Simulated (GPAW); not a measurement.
Runs of GPAW 26.7.0 on AlCu3. It takes space group Pm-3m (No. 221, cubic). The conventional cell has a = 3.637 Å, b = 3.637 Å, c = 3.637 Å, α = 90.00°, β = 90.00°, γ = 90.00°. Around Cu (site symmetry 4/mmm) lie 8 Cu at 2.57 Å and 4 Al at 2.57 Å. Around Al (site symmetry m-3m) lie 12 Cu at 2.57 Å. The cell comes from a database or a generator and needn't be the stable form of this composition.

| level | gap on the mesh (eV) | pressure (GPa) | relaxed volume (Å³/atom) |
| --- | --- | --- | --- |
| PBEsol+D3(BJ)+ATM | none | 0.1 | 11.70 |
| PBEsol+D4 | none | 0.1 | (a) |
| PBEsol+D3(BJ) | none | 0.3 | 11.56 |
| PBEsol+D3 | none | 0.2 | (b) |
| PBEsol | none | 0.0 | 12.09 |

Alike in all rows: task relaxation of cell and atoms; potentials or basis PAW data sets generated in the run's folder for this functional, pw; no spin polarisation; cell relaxed; k mesh 7 × 7 × 7; cutoff (eV) 600; smearing fermi-dirac 0.05 eV.

**Question.** Fill in the values left out.

**Answer.** (a) 11.80; (b) 11.58.

Caveats: with this Cu data set, volumes or pressures lay over 1.5 % or 2 GPa off other programs in two to four cells of ten; the real-space grid changes only in steps as the cell moves; pairwise dispersion overbinds metals, which lowers pressure and volume (some runs).

A gap of «none» marks a metal or a gap under the smearing width.

Timing: 5 timed runs behind this (inputs of 4 atoms) took 76 to 86 s of wall time each (median 85 s), on one thread of Arm Neoverse V1. Of these: PBEsol cell relaxation, 76 s; PBEsol+D4 cell relaxation, 85 s; PBEsol+D3(BJ) cell relaxation, 86 s; PBEsol+D3 cell relaxation, 86 s. Each time covers all that its run computed. The hosts were shared, so the times are rough.
